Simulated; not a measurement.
The system is HfPbO3.

```
Pb Hf O
1.0
     4.15548    0.00000    0.00000
     0.00000    4.15548    0.00000
     0.00000    0.00000    4.15548
Pb Hf O
1 1 3
Direct
  0.00000 0.00000 0.00000
  0.50000 0.50000 0.50000
  0.50000 0.50000 0.00000
  0.50000 0.00000 0.50000
  0.00000 0.50000 0.50000
```

The cell comes from a database or a generator and needn't be the stable form of this composition.

Base run:

| Item | Value |
| --- | --- |
| Program | unnamed code |
| Functional | PBE0 |
| Potentials or basis | built-in PAW |
| Cutoff | 420 eV (not typed: the program's choice for these potentials) |
| k mesh | 4 × 4 × 4 |
| Occupations | fermi-dirac, width 0.05 eV |
| Spin | no spin polarisation |

Its results: band gap on the k mesh 4.17 eV, direct; pressure -2.9 GPa.

Task: The run is repeated on the same cell with these changes: functional from PBE0 to HSE06. What comes out?

Result: Band gap on the k mesh 3.50 eV, direct; pressure -2.8 GPa.

Caveats: spin-orbit coupling is left out, which as a rule narrows the gap of such compounds by several tenths of an eV; the PAW data sets come from PBE, with cores solved anew for the run's functional, which leaves a small shift of forces and pressure; the thresholds are loose for stress.

Wall-clock times with 5 atoms in the input: HSE06 single point, 22 s; PBE0 band structure, 54 s. They ran on one NVIDIA H100 GPU, with 2 threads of AMD EPYC 7R13 (Zen 3). This isn't a like-for-like benchmark. The hosts were shared with other jobs. The program was a development build.
